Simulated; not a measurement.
Several faces are cut from this relaxed crystal of ReB₂:

```
Re B
1.0
     2.90987    0.00000    0.00000
    -1.45493    2.52002    0.00000
     0.00000    0.00000    7.49676
Re B
2 4
Direct
  0.33333 0.66667 0.25000
  0.66667 0.33333 0.75000
  0.33333 0.66667 0.54762
  0.66667 0.33333 0.04762
  0.33333 0.66667 0.95238
  0.66667 0.33333 0.45238
```

Miller indices refer to the conventional cell, a = 2.910 Å, b = 2.910 Å, c = 7.497 Å, α = 90.00°, β = 90.00°, γ = 120.00°.

Theory: DFT PBE, scalar-relativistic, plane waves, PAW. Cutoff 420 eV, Γ-centred meshes, Gaussian smearing of 0.10 eV, no spin polarisation.

All atoms of each slab relax at the bulk's in-plane cell, with a dipole correction; γ is the mean of a slab's two faces. Bonds are neighbours within 10 % of the shortest distances in the bulk.

Question: Order these faces by relaxed surface energy, lowest first.
A. (100), ending in ReB2 (8 planes)
B. (001), ending in B and Re (12 planes)

Answer: A (3.19 J/m²), B (4.47 J/m²).

Question: What are the details?

Answer: 
```tsv
face	planes	thickness (Å)	area (Å²)	cut bonds per Å²	γ as cut (J/m²)	γ relaxed (J/m²)
(001), ending in B and Re	12	13.5	7.33	0.545	4.89	4.47
(100), ending in ReB2	8	8.4	21.81	0.275	3.53	3.19
```

Faces whose slabs rebuild by over 0.8 Å, distort in their middle or lose their symmetry through the k mesh, and polar cuts of insulators, are left out. Of the terminations computed for a plane the cheapest is shown.

The slabs are thin, so differences under about 0.05 J/m² or 0.1 eV aren't settled, and faces are 1×1 cells, without the reconstructions that some real ones have. Spin-orbit coupling is left out, which matters for the bands of heavy elements.

The order follows the density of bonds that each cut crosses: the fewer, the cheaper the face.

Wall-clock times, where recorded: PBE single point (4 runs, 6 to 24 atoms), 1.9 to 58 s each; PBE cell relaxation (2 runs, 6 atoms), 12 to 22 s each; PBE relaxation (2 runs, 12 to 24 atoms), 65 s to 5.2 min each. They ran on 2 to 4 threads of Arm Neoverse V2. Launch command of the longest: `dft run input.yaml --threads 4 --pin off --max-ram 10240MiB --backend cpu --events-out ev --progress --plain --runs-dir out`. This isn't a like-for-like benchmark. The hosts were shared with other jobs. The program was a development build.
